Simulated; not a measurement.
YAu: one input, then a changed one

The cell is the one relaxed in the Materials Project (mp-11261), not relaxed further here; entries there can be hypothetical. The listed cell was then made from it by scaling, straining or moving an atom.

First run: DFT, PBE, PAW with the program's default frozen-core files, scalar-relativistic.

Command: `dft run input.yaml --threads 1 --pin off --max-ram 2048MiB --backend cpu --events-out ev --progress --plain --runs-dir out` The run took about 3 s on 1 thread of a shared machine.

```yaml
crystal:
  lattice:
    - [3.5625765069, 0.0, 0.0]
    - [0.0, 3.5625765069, 0.0]
    - [0.0, 0.0, 3.5625765069]
  atoms:
    - { symbol: "Y", position: [0.5, 0.5, 0.5] }
    - { symbol: Au, position: [0.0, 0.0, 0.0] }
kpoints:
  mp_grid: { grid: [10, 10, 10] }
scf:
  occupations: { method: fermi_dirac, width: 0.03 }
hamiltonian:
  xc: pbe
  pseudopotentials: { kind: paw }
output:
  forces: true
  stress: true
  eigenvalues: true
  efg: { contact_densities: true }
  write_density: true
  write_potential: true
  elf: true
  volumetric_format: npy
```

Result: converged; pressure 3.52 GPa; no gap on the k mesh; 6 SCF iterations.

Spin–orbit coupling is left out, though it moves levels of the heavy atoms by tenths of an eV or more.

The input is then changed:

```diff
@@ -5,10 +5,11 @@
     - [0.0, 0.0, 3.5625765069]
   atoms:
-    - { symbol: "Y", position: [0.5, 0.5, 0.5] }
-    - { symbol: Au, position: [0.0, 0.0, 0.0] }
+    - { symbol: "Y", position: [0.5, 0.5, 0.5], spin: 0.2 }
+    - { symbol: Au, position: [0.0, 0.0, 0.0], spin: 0.2 }
+  symmetry: { detect: false }
 kpoints:
   mp_grid: { grid: [10, 10, 10] }
 scf:
-  occupations: { method: fermi_dirac, width: 0.03 }
+  occupations: { method: cold, width: 0.3 }
 hamiltonian:
   xc: pbe
@@ -19,7 +20,5 @@
   eigenvalues: true
   efg: { contact_densities: true }
-  write_density: true
-  write_potential: true
-  elf: true
-  volumetric_format: npy
+magnetization:
+  spin_polarized: true
```

(1) Predict the outcome of the changed run.

Results:

(1) It converged; pressure 3.43 GPa; moment 0.00 μB; 12 SCF iterations.
